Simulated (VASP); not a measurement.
# Cu: band structure

Cu, Fm-3m (no. 225), 1 atom in the cell. LAK; PAW potentials Cu (PBE set).

Route: KPOINTS_OPT.

## Input

INCAR:
```
METAGGA = LAK ; ISMEAR = 0
SIGMA = 0.04 ; LWAVE = F
LCHARG = F ; NBANDS = 30
PREC = Accurate ; LASPH = T
LREAL = F ; ALGO = Normal
EDIFF = 1E-7 ; NELM = 120
GGA_COMPAT = F ; ENCUT = 590
LMAXMIX = 6 ; LMIXTAU = T
```

KPOINTS:
```
Automatic mesh
0
Gamma
  21 21 21
  0 0 0
```

KPOINTS_OPT:
```
path GXWKGLUWLK,UX
12
line-mode
reciprocal
 0.0000000000  0.0000000000  0.0000000000  G
 0.5000000000  0.0000000000  0.5000000000  X

 0.5000000000  0.0000000000  0.5000000000  X
 0.5000000000  0.2500000000  0.7500000000  W

 0.5000000000  0.2500000000  0.7500000000  W
 0.3750000000  0.3750000000  0.7500000000  K

 0.3750000000  0.3750000000  0.7500000000  K
 0.0000000000  0.0000000000  0.0000000000  G

 0.0000000000  0.0000000000  0.0000000000  G
 0.5000000000  0.5000000000  0.5000000000  L

 0.5000000000  0.5000000000  0.5000000000  L
 0.6250000000  0.2500000000  0.6250000000  U

 0.6250000000  0.2500000000  0.6250000000  U
 0.5000000000  0.2500000000  0.7500000000  W

 0.5000000000  0.2500000000  0.7500000000  W
 0.5000000000  0.5000000000  0.5000000000  L

 0.5000000000  0.5000000000  0.5000000000  L
 0.3750000000  0.3750000000  0.7500000000  K

 0.6250000000  0.2500000000  0.6250000000  U
 0.5000000000  0.0000000000  0.5000000000  X
```

POSCAR:
```
Cu
1.0
    0.0000000000      1.8075000000      1.8075000000
    1.8075000000      0.0000000000      1.8075000000
    1.8075000000      1.8075000000      0.0000000000
Cu
1
Direct
    0.0000000000      0.0000000000      0.0000000000
```

Commands:
```
cat potpaw_PBE.64/Cu/POTCAR > POTCAR
mpirun -np 1 vasp_std > vasp.out
```

## Result

- Smallest gap over path and mesh (eV): 0.000
- Fermi level (eV): 7.870

VASP 6.6.1 took 338 s on 1 core (Intel Xeon 6975P-C (Granite Rapids)), a shared host.
